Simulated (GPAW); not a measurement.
Ni:

```
Ni
1.0
    -1.38372    1.38372    1.38372
     1.38372   -1.38372    1.38372
     1.38372    1.38372   -1.38372
Ni
1
Direct
  0.00000 0.00000 0.00000
```

This isn't the form of Ni at room conditions, which is fcc.

| Quantity | Value |
| --- | --- |
| Program | GPAW 26.7.0 |
| Task | relaxation of cell and atoms |
| Functional | PBEsol |
| Dispersion | D3 |
| Potentials or basis | PAW data sets generated in the run's folder for this functional |
| Cutoff | 600 eV |
| Basis | pw |
| k mesh | 13 × 13 × 13 |
| Occupations | fermi-dirac, width 0.05 eV |
| Spin | collinear spin, ferromagnetic start |
| Starting moments | [1.0] μB |

At the start: pressure -5.9 GPa; volume 10.60 Å³/atom.

Question: Where does the relaxation end?

Answer: Over 3 steps the energy falls by 5.2 meV/atom and the volume is 10.32 Å³/atom (-2.7 %); space group Im-3m (No. 229, to 0.05 Å); moment 0.56 μB per cell.

The path:
```csv
step,energy change (eV),largest force (eV/Å),pressure (GPa),volume (Å³)
1,0.0000,0.0000,-5.93,10.60
2,-0.0045,0.0000,-2.26,10.42
3,-0.0052,0.0000,0.08,10.32
```

Final structure:
```yaml
crystal:
  lattice:
    - [-1.37137, 1.37137, 1.37137]
    - [1.37137, -1.37137, 1.37137]
    - [1.37137, 1.37137, -1.37137]
  atoms:
    - { symbol: Ni, position: [0.00000, 0.00000, 0.00000] }
```

Caveat: each step starts from the last one's moments, so a moment once lost doesn't come back; the stock nickel data set gives pressures a few GPa off other programs; the real-space grid changes only in steps as the cell moves; pairwise dispersion overbinds metals, which lowers pressure and volume.

The PBEsol+D3 cell relaxation behind this needed 1.9 min on one thread of Intel Xeon Platinum 8175M (Skylake/Cascade Lake). The host was shared with other jobs.
